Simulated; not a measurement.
# Sb (R-3m): a series of runs

The runs below take Sb through relaxation of cell and atoms, single point, with PBEsol+D4, RPBE+D3(BJ), PBE, HSE06.

Everything below comes from runs of the program. Logs are shortened: lines on timing, memory, paths and dates and some standing lists are left out, and cuts for length are marked.

## 1. The structure

Symmetry: R-3m, No. 166, trigonal system. Conventional cell: a = 4.308 Å, b = 4.308 Å, c = 11.274 Å, α = 90.00°, β = 90.00°, γ = 120.00°. Sb (site symmetry 3m) has 3 Sb at 2.91 Å as nearest neighbours.

## 2. Relaxation of cell and atoms, PBEsol+D4

File input.yaml:

```yaml
crystal:
  lattice:
    - [2.1542, 1.2437279499, 3.758]
    - [-2.1542, 1.2437279499, 3.758]
    - [0.0, -2.4874558998, 3.758]
  atoms:
    - { symbol: Sb, position: [0.76651, 0.76651, 0.76651] }
    - { symbol: Sb, position: [0.23349, 0.23349, 0.23349] }
hamiltonian:
  xc: pbesol
  pseudopotentials: { kind: paw }
  dispersion: d4
kpoints:
  mp_grid: { grid: [8, 8, 8] }
scf:
  occupations: { method: fermi_dirac, width: 0.05 }
output:
  forces: true
  stress: true
  write_density: true
  write_potential: true
  elf: true
  volumetric_format: npy
relax:
  f_tol: 0.01
  max_steps: 40
  cell: { stress_tol: 0.05 }
```

Potentials or basis: built-in PAW.

The run is started by

```
$ dft run input.yaml --threads 2 --pin off --max-ram 5632MiB --backend cpu --events-out ev --progress --plain --runs-dir out
```

The log of the run:

```text
Warning: RAYON_NUM_THREADS=2 ignored (pool sized by the plan → 2); use --threads N
Engine: dft, x86_64-unknown-linux-gnu
Pseudopotentials: kind: paw
Pseudopotential: Sb, paw, valence charge 15, recommended cutoff 420 eV (normal), Sb.paw
Functional definition: PBEsol
  exchange = pbesol_x
  correlation = pbesol_c
Crystal: 2 atoms, lattice volume = 60.411 Å³
Basis set: ecut = 420 eV, 1195 PW (Γ), exchange–correlation on 64×64×64 points (8 copies of the dense FFT grid, shifted against one another)
Bands: 19, of which v1, the nominal top of the filled ones, is band 15 counted from 1 (14 counted from 0)
Symmetry: 12 space group operations
Space group: R-3m (ITA 166), of the structure as read, at distance tolerance 3.9e-5 Å
k-points: 65 of 512
Non-local potential: Sb, projectors of the file, l = 0: 2, l = 1: 2, l = 2: 2, l = 3: 2
PAW form: soft (Blöchl's): semilocal exchange-correlation on the pseudo side does not see the compensation charge
PAW frozen core: Sb, regenerated for the run's functional, and the local potential with it (the file was generated under x = pbe(κ = 0.804, μ = 0.2195149727645171), c = pbe(β = 0.06672455060314922))
PAW one-centre angular grid: Sb, 590 points (default); XC on 64 Gauss nodes
Initial density: superposition of atomic densities (neutral atoms: chi_scale 0, normalization atom), corrected by the library's trained network
Initial wavefunctions: pseudopotential atomic-orbital guess
Functional: x = pbesol(κ = 0.804, μ = 0.12345679012345678), c = pbesol(β = 0.046)
SCF iter   1: F=—  HF=-12816.762337 eV  |F-HF|=—  |Δ(HF+E_count)|=         —  Δρ=2.50e-3  dr2=2.48e-3  ethr=1.77e-3  ⟨swp⟩=6.2  Hψ=6491  notcnv=0
preconditioner: auto → Kerker (q_TF=auto, 2.428 Å⁻¹)  [metal: Δε(μ)=0.028 eV  Ē_g=8.660 eV  σ=0.050 eV  W_gap=0.14  n_scr=14 (ndim 8)  ℏωp=15.1 eV  f_vac=0.002  D(μ)=0.38/eV (n_scr^D=0)]
SCF iter   2: F=—  HF=-12816.760044 eV  |F-HF|=—  |Δ(HF+E_count)|=   2.29e-3  Δρ=1.66e-3  dr2=1.06e-3  ethr=8.26e-6  ⟨swp⟩=2.8  Hψ=2708  notcnv=0
SCF iter   3: F=—  HF=-12816.759856 eV  |F-HF|=—  |Δ(HF+E_count)|=   1.88e-4  Δρ=7.41e-4  dr2=1.70e-4  ethr=3.52e-6  ⟨swp⟩=2.0  Hψ=2214  notcnv=0
SCF iter   4: F=—  HF=-12816.759731 eV  |F-HF|=—  |Δ(HF+E_count)|=   1.25e-4  Δρ=2.35e-4  dr2=2.91e-5  ethr=5.65e-7  ⟨swp⟩=2.0  Hψ=2211  notcnv=0
SCF iter   5: F=—  HF=-12816.759722 eV  |F-HF|=—  |Δ(HF+E_count)|=   8.42e-6  Δρ=4.61e-5  dr2=2.77e-6  ethr=9.69e-8  ⟨swp⟩=2.0  Hψ=2205  notcnv=0
SCF iter   6: F=—  HF=-12816.759722 eV  |F-HF|=—  |Δ(HF+E_count)|=   1.05e-7  Δρ=1.64e-5  dr2=2.65e-7  ethr=9.24e-9  ⟨swp⟩=2.0  Hψ=1540  notcnv=0
SCF iter   7: F=-12816.759722 eV  HF=-12816.759722 eV  |F-HF|=6.46e-8  |Δ(HF+E_count)|=   5.03e-8  Δρ=1.35e-5  dr2=6.75e-8  ethr=3.33e-10  ⟨swp⟩=8.8  Hψ=7160  notcnv=0
[... 57 lines left out ...]
SCF iter   4: F=—  HF=-12816.779071 eV  |F-HF|=—  |Δ(HF+E_count)|=  1.98e-10  Δρ=8.84e-7  dr2=6.49e-10  ethr=6.23e-12  ⟨swp⟩=2.1  Hψ=2220  notcnv=0
SCF iter   5: F=—  HF=-12816.779071 eV  |F-HF|=—  |Δ(HF+E_count)|=  1.82e-12  Δρ=3.20e-7  dr2=9.52e-11  ethr=2.16e-12  ⟨swp⟩=1.0  Hψ=1253  notcnv=0
SCF iter   6: F=-12816.779071 eV  HF=-12816.779071 eV  |F-HF|=9.09e-12  |Δ(HF+E_count)|=  3.64e-12  Δρ=1.61e-7  dr2=1.07e-11  ethr=1.00e-12  ⟨swp⟩=6.0  Hψ=5060  notcnv=0
SCF 6 converged in 6 iterations: F = -12816.779071 eV  dr2 = 1.07e-11
relax step   6: F+E_penalty+E_count = -12816.77907114 eV  Δ(F+E_penalty+E_count) = +6.176e-4 eV  max|allowed force component| = 4.074e-4 eV/Å  Δτ_max = 0.0000 Å  P = +0.005 GPa  Ω = 57.771 Å³  stress off target by 1.02e-2 GPa  SCF on the basis re-selected at this cell (its energy is not comparable with the rows above)  (6 SCF iters)
basis re-selected at this cell: Δ(F+E_penalty+E_count) = +6.176e-4 eV, ΔP = +0.002 GPa vs the last step (what re-selecting the basis moved, of the pressure what is left beyond the Pulay correction that the steps carried, after the strain that the cell walked since its last selection, with what the two solves' SCF thresholds leave and, on support functions, any second-order correction that the steps lacked; it is no measure of the basis error at this ecutwfc). The dense FFT grid was sized anew with the basis: this SCF ran on 30×30×30 points, the steps before it on 32×32×32, so part of this shift can come from that change (see relax.cell in the input reference). This SCF's stress stands 1.02e-2 GPa from its target on what of the cell is left free (relax.cell.stress_tol is 5.00e-2 GPa) and its largest allowed force component is 4.07e-4 eV/Å (relax.f_tol is 1.00e-2 eV/Å): within both
SCF converged after 6 iterations
Free energy (F): -12816.779071 eV
Harris-Foulkes:  -12816.779071 eV  (|F-HF|=9.09e-12)
Internal energy: -12816.775998 eV  (E = F + TS)
E sigma→0 (E₀):  -12816.777535 eV
Entropy (-TS):   -0.003073 eV (-1.536 meV/atom)
Fermi energy:    10.588240 eV
--- Per-component energies (eV) ---
  E_band       = -323.318771
  E_kinetic    = 415.815664
  E_local      = -3114.538259  (includes V_loc(G=0)·N_el)
  E_nonlocal   = 728.326477
  E_hartree    = 1414.569336
  E_xc         = -275.588203
  E_vxc        = -194.047864  (∫ρ·V_xc dr)
  E_paw        = -8999.261497  (= ΣΔE_a)
  E_vpaw       = -988.013388  (= ΣTr[D̂ρ^β])
  E_aug_tail   = -0.000004  (compensation charges beyond the density's cutoff)
  E_ewald      = -2986.152999
  E_disp       = -0.610227  (pairwise vdW)
  E_core_change = 0.663714  (= ΣΔE_core)
  E_smearing   = -0.003073  (= −TS)
  E_closure    = 0.000000  (closes the sum)
  Σ components = -12816.779071   (vs F -12816.779071, Δ=0.00e0)
--- Forces (eV/Å), atoms counted from 1 ---
  atom   1  Sb    -0.00000000     0.00000000     0.00040740
  atom   2  Sb     0.00000000     0.00000000    -0.00040740
  max |Σ_I F_I| component: 3.47e-17 eV/Å
--- Stress (GPa, compression-positive) ---
        0.010152       0.000000      -0.000000
        0.000000       0.010152      -0.000000
       -0.000000      -0.000000      -0.004980
  P = ⅓ Tr σ = 0.0051 GPa (0.051 kbar)
--- Band table (eV; the first three rows and the last of 65) ---
  k-point 0: bands = ["-18.8233", "-18.8233", "-18.7250", "-18.7250", "-18.7058", "-18.6028", "-18.6028", "-18.5979", "-18.5157", "-18.5157", "-2.4073", "6.0103", "8.5847", "8.6931", "8.6931", "13.0393", "13.4893", "13.4893", "15.4770"]
  k-point 1: bands = ["-18.8148", "-18.8131", "-18.7213", "-18.7196", "-18.7012", "-18.6073", "-18.6064", "-18.6022", "-18.5261", "-18.5246", "-2.2288", "5.1489", "8.6137", "8.6829", "9.1338", "12.7473", "12.9599", "13.0026", "15.0532"]
  k-point 2: bands = ["-18.7920", "-18.7843", "-18.7114", "-18.7045", "-18.6880", "-18.6200", "-18.6199", "-18.6116", "-18.5544", "-18.5487", "-1.6971", "3.5453", "8.6900", "8.6934", "9.6498", "11.8475", "11.9346", "12.0450", "15.5094"]
  k-point 64: bands = ["-18.7502", "-18.7502", "-18.6967", "-18.6967", "-18.6749", "-18.6267", "-18.6246", "-18.6246", "-18.5944", "-18.5944", "-0.4977", "1.2141", "9.2970", "9.2970", "10.1484", "10.4153", "10.4153", "11.4403", "18.0587"]
--- Relaxed structure (5 steps of the walk, 5 accepted, 1 SCFs on fresh bases) ---
  F+E_penalty+E_count = -12816.77907114 eV   max|allowed force component| = 4.074e-4 eV/Å   (the final SCF, on the basis selected at the relaxed cell)
  cell:  # Å, volume = 57.7711 Å³
    - [2.1454786560850247, 1.2386926796312854, 3.623028056583247]
    - [-2.1454786560850247, 1.2386926796312854, 3.623028056583247]
    - [4.681578410395133e-34, -2.4773853592625708, 3.623028056583247]
  atoms:
    - { symbol: Sb, position: [0.7630627440197402, 0.7630627440197402, 0.7630627440197402] }
    - { symbol: Sb, position: [0.2369372559802599, 0.2369372559802599, 0.2369372559802599] }
```

rho_z.tsv:

```text
# z_ang	rho[e/angstrom^3]
# format = dft-planar-average/11
# lattice	2.145478656	1.238692680	3.623028057
# lattice	-2.145478656	1.238692680	3.623028057
# lattice	0.000000000	-2.477385359	3.623028057
# sites	2
# site	51	0.000000000	-0.000000000	8.293793192
# site	51	0.000000000	-0.000000000	2.575290978
0.000000	2.682355e-1
0.146302	2.813385e-1
0.292603	3.263169e-1
0.438905	4.156225e-1
0.585207	5.545263e-1
0.731509	7.230401e-1
[... 22 lines left out ...]
4.096448	3.263169e-1
4.242750	2.813385e-1
```

Wall time 17 s (2 threads of Intel Xeon at 2.70GHz, shared host); peak memory 0.42 GiB.

Results:

```yaml
Free_energy: -12816.7791 eV
Relaxed_volume: 28.89 Å³/atom
Relaxed_cell: a = 4.389 Å, b = 4.389 Å, c = 4.389 Å, α = 58.53°, β = 58.53°, γ = 58.53°
Space_group_after_relaxing_to_0.05_Å: R-3m (No. 166)
Energy_gained_by_relaxing: 9.7 meV/atom
Ionic_steps: 6
Pressure_after_relaxing: 0.0 GPa
Band_gap_on_the_k_mesh: none (metal or under the smearing width)
```

The path:
| step | energy change (eV) | largest force (eV/Å) | volume (Å³) |
| --- | --- | --- | --- |
| 1 | 0.0000 | 0.1017 | 60.41 |
| 2 | -0.0158 | 0.0946 | 57.43 |
| 3 | -0.0194 | 0.0053 | 57.82 |
| 4 | -0.0199 | 0.0083 | 57.77 |
| 5 | -0.0200 | 0.0005 | 57.77 |
| 6 | -0.0193 | 0.0004 | 57.77 |

Final structure:
```
Sb
1.0
     2.14548    1.23869    3.62303
    -2.14548    1.23869    3.62303
     0.00000   -2.47739    3.62303
Sb
2
Direct
  0.76306 0.76306 0.76306
  0.23694 0.23694 0.23694
```

Levels at points of the mesh, in eV from the Fermi level:
| k point | band 11 | band 12 | band 13 | band 14 | band 15 | band 16 | band 17 | band 18 | band 19 |
| --- | --- | --- | --- | --- | --- | --- | --- | --- | --- |
| (0.00, 0.00, 0.00) | -13.00 | -4.58 | -2.00 | -1.90 | -1.90 | 2.45 | 2.90 | 2.90 | 4.89 |
| (0.00, 0.00, -0.50) | -10.47 | -9.90 | -1.75 | -1.56 | -0.38 | -0.17 | 0.15 | 0.21 | 8.00 |
| (0.00, -0.50, -0.50) | -10.45 | -7.90 | -5.81 | -3.91 | -3.89 | 1.50 | 5.23 | 5.56 | 7.41 |
| (-0.50, -0.50, -0.50) | -11.09 | -9.37 | -1.29 | -1.29 | -0.44 | -0.17 | -0.17 | 0.85 | 7.47 |

Caveat: the plane-wave basis is chosen anew once the cell has moved, so the energies of steps on either side of that aren't comparable; pairwise dispersion overbinds metals, which lowers pressure and volume; the PAW data sets come from PBE, with cores solved anew for the run's functional, which leaves a small shift of forces and pressure.

## 3. Relaxation of cell and atoms, RPBE+D3(BJ)

Edit input.yaml of step 2 so:

```diff
@@ -9,5 +9,5 @@
 hamiltonian:
-  xc: pbesol
+  xc: rpbe
   pseudopotentials: { kind: paw }
-  dispersion: d4
+  dispersion: d3bj
 kpoints:
```

Potentials or basis: built-in PAW.

The run is started by

```
$ dft run input.yaml --threads 2 --pin off --max-ram 5632MiB --backend cpu --events-out ev --progress --plain --runs-dir out
```

Wall time 19 s (2 threads of Intel Xeon at 2.70GHz, shared host); peak memory 0.42 GiB.

Results (log left out):

- Free energy: -12991.2853 eV
- Relaxed volume: 23.12 Å³/atom
- Relaxed cell: a = 4.154 Å, b = 4.154 Å, c = 4.154 Å, α = 56.20°, β = 56.20°, γ = 56.20°
- Space group after relaxing (to 0.05 Å): R-3m (No. 166)
- Energy gained by relaxing: 412.9 meV/atom
- Ionic steps: 8
- Pressure after relaxing: 0.0 GPa
- Band gap on the k mesh: none (metal or under the smearing width)

The path:
| step | energy change (eV) | largest force (eV/Å) | volume (Å³) |
| --- | --- | --- | --- |
| 1 | 0.0000 | 0.2690 | 60.41 |
| 2 | -0.5576 | 0.7356 | 52.22 |
| 3 | -0.8230 | 0.0038 | 45.64 |
| 4 | -0.8269 | 0.0803 | 46.59 |
| 5 | -0.8287 | 0.0270 | 46.30 |
| 6 | -0.8289 | 0.0118 | 46.25 |
| 7 | -0.8290 | 0.0018 | 46.23 |
| 8 | -0.8258 | 0.0018 | 46.23 |

Final structure:
```
Sb
1.0
     1.95662    1.12965    3.48596
    -1.95662    1.12965    3.48596
     0.00000   -2.25931    3.48596
Sb
2
Direct
  0.75001 0.75001 0.75001
  0.24999 0.24999 0.24999
```

Levels at points of the mesh, in eV from the Fermi level:
| k point | band 11 | band 12 | band 13 | band 14 | band 15 | band 16 | band 17 | band 18 | band 19 |
| --- | --- | --- | --- | --- | --- | --- | --- | --- | --- |
| (0.00, 0.00, 0.00) | -14.69 | -3.11 | -2.92 | -1.72 | -1.72 | 3.81 | 3.81 | 3.82 | 4.17 |
| (0.00, 0.00, -0.50) | -11.11 | -11.11 | -1.50 | -1.50 | -0.90 | -0.90 | 0.45 | 0.45 | 8.33 |
| (0.00, -0.50, -0.50) | -11.14 | -7.58 | -7.33 | -5.25 | -4.39 | 1.16 | 6.61 | 6.80 | 9.58 |
| (-0.50, -0.50, -0.50) | -11.56 | -11.56 | -0.46 | -0.46 | -0.46 | -0.46 | 1.40 | 1.40 | 9.42 |

Caveat: the volume moved by over 15 %; the plane-wave basis is chosen anew once the cell has moved, so the energies of steps on either side of that aren't comparable; the volume moved by -23 % from the deposited cell, more than functionals usually miss; pairwise dispersion overbinds metals, which lowers pressure and volume; the PAW data sets come from PBE, with cores solved anew for the run's functional, which leaves a small shift of forces and pressure. Spin-orbit coupling is left out, which matters for the levels of Sb.

## 4. Single point, PBE

File input.yaml:

```yaml
crystal:
  lattice:
    - [2.1542, 1.2437279499, 3.758]
    - [-2.1542, 1.2437279499, 3.758]
    - [0.0, -2.4874558998, 3.758]
  atoms:
    - { symbol: Sb, position: [0.76651, 0.76651, 0.76651] }
    - { symbol: Sb, position: [0.23349, 0.23349, 0.23349] }
hamiltonian:
  xc: pbe
  pseudopotentials: { kind: paw }
kpoints:
  mp_grid: { grid: [8, 8, 8] }
scf:
  occupations: { method: gaussian, width: 0.011 }
output:
  forces: true
  stress: true
  eigenvalues: true
```

Potentials or basis: built-in PAW.

The run is started by

```
$ dft run input.yaml --threads 2 --pin off --max-ram 5632MiB --backend cpu --events-out ev --progress --plain --runs-dir out
```

The log of the run:

```text
Warning: RAYON_NUM_THREADS=2 ignored (pool sized by the plan → 2); use --threads N
[... 3 set-up lines as earlier in the session ...]
Functional definition: PBE
  parameter kappa = 0.804
  parameter beta = 0.06672455060314922
  exchange = pbe_x(kappa = kappa, mu = beta*pi^2/3)
  correlation = pbe_c(beta = beta)
Crystal: 2 atoms, lattice volume = 60.411 Å³
Basis set: ecut = 420 eV, 1195 PW (Γ), exchange–correlation on 64×64×64 points (8 copies of the dense FFT grid, shifted against one another)
Bands: 19, of which v1, the nominal top of the filled ones, is band 15 counted from 1 (14 counted from 0)
[... 2 set-up lines as earlier in the session ...]
k-points: 65 of 512
[... 5 set-up lines as earlier in the session ...]
Functional: x = pbe(κ = 0.804, μ = 0.2195149727645171), c = pbe(β = 0.06672455060314922)
SCF iter   1: F=—  HF=-12968.960238 eV  |F-HF|=—  |Δ(HF+E_count)|=         —  Δρ=1.40e-3  dr2=1.05e-3  ethr=1.77e-3  ⟨swp⟩=6.7  Hψ=6679  notcnv=0
preconditioner: auto → Kerker (q_TF=auto, 2.428 Å⁻¹)  [metal: Δε(μ)=0.029 eV  Ē_g=8.675 eV  σ=0.011 eV  W_gap=0.50  n_scr=14 (ndim 8)  ℏωp=15.1 eV  f_vac=0.002  D(μ)=1.20/eV (n_scr^D=8)]
SCF iter   2: F=—  HF=-12968.958896 eV  |F-HF|=—  |Δ(HF+E_count)|=   1.34e-3  Δρ=8.26e-4  dr2=3.06e-4  ethr=3.48e-6  ⟨swp⟩=2.2  Hψ=3011  notcnv=0
SCF iter   3: F=—  HF=-12968.959012 eV  |F-HF|=—  |Δ(HF+E_count)|=   1.17e-4  Δρ=3.04e-4  dr2=4.86e-5  ethr=1.02e-6  ⟨swp⟩=3.0  Hψ=2463  notcnv=0
SCF iter   4: F=—  HF=-12968.959026 eV  |F-HF|=—  |Δ(HF+E_count)|=   1.35e-5  Δρ=1.15e-4  dr2=8.71e-6  ethr=1.62e-7  ⟨swp⟩=2.1  Hψ=1586  notcnv=0
SCF iter   5: F=—  HF=-12968.959027 eV  |F-HF|=—  |Δ(HF+E_count)|=   1.22e-6  Δρ=2.65e-5  dr2=9.79e-7  ethr=2.90e-8  ⟨swp⟩=2.0  Hψ=2211  notcnv=0
SCF iter   6: F=—  HF=-12968.959027 eV  |F-HF|=—  |Δ(HF+E_count)|=   4.05e-7  Δρ=1.50e-5  dr2=1.29e-7  ethr=3.26e-9  ⟨swp⟩=2.0  Hψ=1561  notcnv=0
SCF iter   7: F=-12968.959027 eV  HF=-12968.959027 eV  |F-HF|=1.74e-9  |Δ(HF+E_count)|=   7.10e-9  Δρ=3.11e-6  dr2=7.34e-9  ethr=3.33e-10  ⟨swp⟩=4.4  Hψ=3808  notcnv=0
SCF 1 converged in 7 iterations: F = -12968.959027 eV  dr2 = 7.34e-9
SCF converged after 7 iterations
Free energy (F): -12968.959027 eV
Harris-Foulkes:  -12968.959027 eV  (|F-HF|=1.74e-9)
Internal energy: -12968.958954 eV  (E = F + TS)
E sigma→0 (E₀):  -12968.958991 eV
Entropy (-TS):   -0.000073 eV (-0.036 meV/atom)
Fermi energy:    10.190519 eV
--- Per-component energies (eV) ---
  E_band       = -338.532310
  E_kinetic    = 414.164668
  E_local      = -3194.245559  (includes V_loc(G=0)·N_el)
  E_nonlocal   = 724.363181
  E_hartree    = 1449.227673
  E_xc         = -277.057491
  E_vxc        = -192.715804  (∫ρ·V_xc dr)
  E_paw        = -9150.541371  (= ΣΔE_a)
  E_vpaw       = -988.555734  (= ΣTr[D̂ρ^β])
  E_aug_tail   = -0.000003  (compensation charges beyond the density's cutoff)
  E_ewald      = -2934.870052
  E_smearing   = -0.000073  (= −TS)
  E_closure    = 0.000000  (closes the sum)
  Σ components = -12968.959027   (vs F -12968.959027, Δ=0.00e0)
--- Forces (eV/Å), atoms counted from 1 ---
  atom   1  Sb    -0.00000000     0.00000000    -0.14097901
  atom   2  Sb     0.00000000    -0.00000000     0.14097901
  max |Σ_I F_I| component: 9.25e-18 eV/Å
--- Stress (GPa, compression-positive) ---
        2.938892       0.000000      -0.000000
        0.000000       2.938892       0.000000
       -0.000000       0.000000       2.230375
  P = ⅓ Tr σ = 2.7027 GPa (27.027 kbar)
--- Band table (eV; the first three rows and the last of 65) ---
  k-point 0: bands = ["-19.3687", "-19.3687", "-19.2812", "-19.2812", "-19.2559", "-19.1679", "-19.1679", "-19.1612", "-19.0863", "-19.0863", "-2.6349", "5.2716", "8.0203", "8.2917", "8.2917", "12.1769", "12.7895", "12.7895", "15.2299"]
  k-point 1: bands = ["-19.3626", "-19.3598", "-19.2782", "-19.2761", "-19.2521", "-19.1719", "-19.1706", "-19.1651", "-19.0952", "-19.0929", "-2.4621", "4.5478", "8.0618", "8.2517", "8.5600", "12.0648", "12.3496", "12.3880", "14.6853"]
  k-point 2: bands = ["-19.3462", "-19.3346", "-19.2707", "-19.2618", "-19.2409", "-19.1835", "-19.1827", "-19.1726", "-19.1191", "-19.1104", "-1.9489", "3.0915", "8.0810", "8.1820", "9.0051", "11.3486", "11.4650", "11.5472", "15.0374"]
  k-point 64: bands = ["-19.3200", "-19.3200", "-19.2630", "-19.2630", "-19.2358", "-19.1810", "-19.1810", "-19.1793", "-19.1396", "-19.1396", "-1.0920", "1.0940", "8.7771", "8.7771", "9.6345", "10.2185", "10.2185", "11.1917", "17.1195"]
```

Wall time 2.8 s (2 threads of Intel Xeon at 2.70GHz, shared host); peak memory 0.39 GiB.

What came out:

| Quantity | Value |
| --- | --- |
| Free energy | -12968.9590 eV |
| Pressure | 2.7 GPa |
| Largest force | 0.141 eV/Å |
| Band gap on the k mesh | none (metal or under the smearing width) |

Forces on the atoms (eV/Å):
```
Sb   0.000  0.000 -0.141
Sb   0.000  0.000  0.141
```

Levels at points of the mesh, in eV from the Fermi level:
| k point | band 11 | band 12 | band 13 | band 14 | band 15 | band 16 | band 17 | band 18 | band 19 |
| --- | --- | --- | --- | --- | --- | --- | --- | --- | --- |
| (0.00, 0.00, 0.00) | -12.83 | -4.92 | -2.17 | -1.90 | -1.90 | 1.99 | 2.60 | 2.60 | 5.04 |
| (0.00, 0.00, -0.50) | -10.46 | -9.74 | -2.04 | -1.93 | -0.40 | -0.30 | 0.09 | 0.39 | 7.50 |
| (0.00, -0.50, -0.50) | -10.45 | -8.09 | -5.54 | -3.86 | -3.76 | 1.44 | 4.84 | 5.42 | 6.84 |
| (-0.50, -0.50, -0.50) | -11.28 | -9.10 | -1.41 | -1.41 | -0.56 | 0.03 | 0.03 | 1.00 | 6.93 |

The run has no spin-orbit coupling, so splittings on Sb are missing.

(Part 1 of 2 ends here.)
